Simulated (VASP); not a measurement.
Input of a VASP 6.6.1 run:

INCAR

```
PREC = Accurate
ENCUT = 520
EDIFF = 1E-6
ISMEAR = 0
SIGMA = 0.02
LREAL = F
LASPH = T
NELM = 100
ALGO = Normal
ISIF = 2
LWAVE = F
LCHARG = F
GGA = PS
NBANDS = 26
```

File KPOINTS:

```
Automatic mesh
0
Gamma
  9 9 4
```

POSCAR

```
GaP
1.0
    3.8417188846      0.0000000000      0.0000000000
   -1.9208594423      3.3270261483      0.0000000000
    0.0000000000      0.0000000000      6.3329327300
Ga P
2 2
Direct
    0.6666666700      0.3333333300      0.5000544900
    0.3333333300      0.6666666700      0.0000544900
    0.6666666700      0.3333333300      0.8739455100
    0.3333333300      0.6666666700      0.4331597818
```

Potentials or basis: VASP PAW PBE potentials, release 64 (Ga_d, P).

Run with:

```bash
$ cat potpaw_PBE.64/Ga_d/POTCAR potpaw_PBE.64/P/POTCAR > POTCAR
$ mpirun -np 1 vasp_std > vasp.out
```

**Question.** Estimate the pressure.

**Answer.** 1.6 GPa.

**Question.** What does it give for the largest force?

**Answer.** 2.656 eV/Å.

Stress tensor (GPa, compression positive):
```
 3.28  0.00  0.00
 0.00  3.28  0.00
 0.00  0.00 -1.89
```

Caveat: the PAW data sets were made with another functional, which shifts forces and pressure a little; an odd mesh through Γ misses points on the zone boundary, where band edges often lie.

Run time: the PBEsol single point behind this (4 atoms in its input) needed 64 s of wall time on one MPI rank of Intel Xeon Platinum 8375C (Ice Lake). The host was shared, so the time is rough.
